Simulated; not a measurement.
# CuAu: the effect of functional

The system is CuAu.

```
CELL_PARAMETERS angstrom
1.46205 0.84411 4.31218
-1.46205 0.84411 4.31218
0.00000 -1.68823 4.31218
ATOMIC_POSITIONS crystal
Au 0.00000 0.00000 0.00000
Cu 0.50000 0.50000 0.50000
```

The cell comes from a database or a generator and needn't be the stable form of this composition.

The cell isn't the ideal one: volume scaled by 1.04.

Alike in all runs:

| Quantity | Value |
| --- | --- |
| Program | unnamed code |
| Task | single point |
| Potentials or basis | all-electron LAPW, scalar-relativistic |
| Cutoff | 265 eV (chosen from the basis error) |
| Basis error allowed | 0.001 eV/atom |
| k mesh | 11 × 11 × 11 |
| Occupations | fermi-dirac, width 0.05 eV |
| Spin | no spin polarisation |

Question: One run gave: pressure -12.3 GPa. Which functional did it use?
A. PBEsol
B. r2SCAN
C. LDA

Answer: A.

```tsv
functional	pressure (GPa)
LDA	-16.6
PBEsol	-12.3
r2SCAN	-9.1
```

Runs at the PBE level aren't shown here.

Wall time of the runs with 2 atoms in the input: PBEsol single point, 57 s; LDA single point, 61 s; r2SCAN single point, 78 s. They ran on one thread of Intel Xeon at 2.7 GHz. This isn't a like-for-like benchmark. The hosts were shared, and the program was a development build.
